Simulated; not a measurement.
**Relativity along a family in space group Pm-3m**

All-electron LAPW with PBE. Each compound is solved scalar-relativistically and non-relativistic at one fixed cell (conventional cell and sites; prototypes and MP cells are computed structures that needn't be known phases). Gaps are the smallest over the k mesh and a high-symmetry path, and those under 0.4 eV may close elsewhere:

ScCu: a = 3.26 Å, b = 3.26 Å, c = 3.26 Å; Sc 1b (0.500 0.500 0.500), Cu 1a (0.000 0.000 0.000); 11×11×11 mesh, smearing 0.05 eV, COD 1523972, reported
ZnAg: a = 3.16 Å, b = 3.16 Å, c = 3.16 Å; Zn 1b (0.500 0.500 0.500), Ag 1a (0.000 0.000 0.000); 10×10×10 mesh, smearing 0.03 eV, COD 9008800, reported
InRh: a = 3.20 Å, b = 3.20 Å, c = 3.20 Å; In 1b (0.500 0.500 0.500), Rh 1a (0.000 0.000 0.000); 13×13×13 mesh, smearing 0.03 eV, COD 1539275, reported
ZnAu: a = 3.15 Å, b = 3.15 Å, c = 3.15 Å; Zn 1b (0.500 0.500 0.500), Au 1a (0.000 0.000 0.000); 12×12×12 mesh, smearing 0.05 eV, COD 1510322, reported
CsAu: a = 4.26 Å, b = 4.26 Å, c = 4.26 Å; Cs 1b (0.500 0.500 0.500), Au 1a (0.000 0.000 0.000); 10×10×10 mesh, smearing 0.05 eV, COD 1517937, measured
LiPb: a = 3.52 Å, b = 3.52 Å, c = 3.52 Å; Li 1b (0.500 0.500 0.500), Pb 1a (0.000 0.000 0.000); 10×10×10 mesh, smearing 0.03 eV, COD 1522614, reported, may be off

| compound | largest Z | P scalar (GPa) | P non-relativistic less P scalar (GPa) | gap scalar (eV) | gap non-relativistic (eV) |
| --- | --- | --- | --- | --- | --- |
| ScCu | 29 | 0.2 | ? | none | none |
| ZnAg | 47 | 2.5 | +5.32 | none | none |
| InRh | 49 | 6.4 | +5.54 | none | none |
| ZnAu | 79 | 4.9 | +15.35 | none | none |
| CsAu | 79 | 1.0 | ? | 0.97 | none |
| LiPb | 82 | 1.4 | ? | none | none |

(1) What belongs in the row "LiPb", column "P non-relativistic less P scalar (GPa)"?

(2) What belongs in the row "ScCu", column "P non-relativistic less P scalar (GPa)"?

(3) Give the missing entry: row "CsAu", column "P non-relativistic less P scalar (GPa)".

Answers

(1) +1.17.

(2) +1.63.

(3) +2.47.

Time and hardware: 12 timed runs behind this (inputs of 2 atoms) took 9.5 to 67 s of wall time each (median 19 s), on one thread of Arm Neoverse V2 (where recorded). Some hosts were shared with other jobs. The program was a development build.
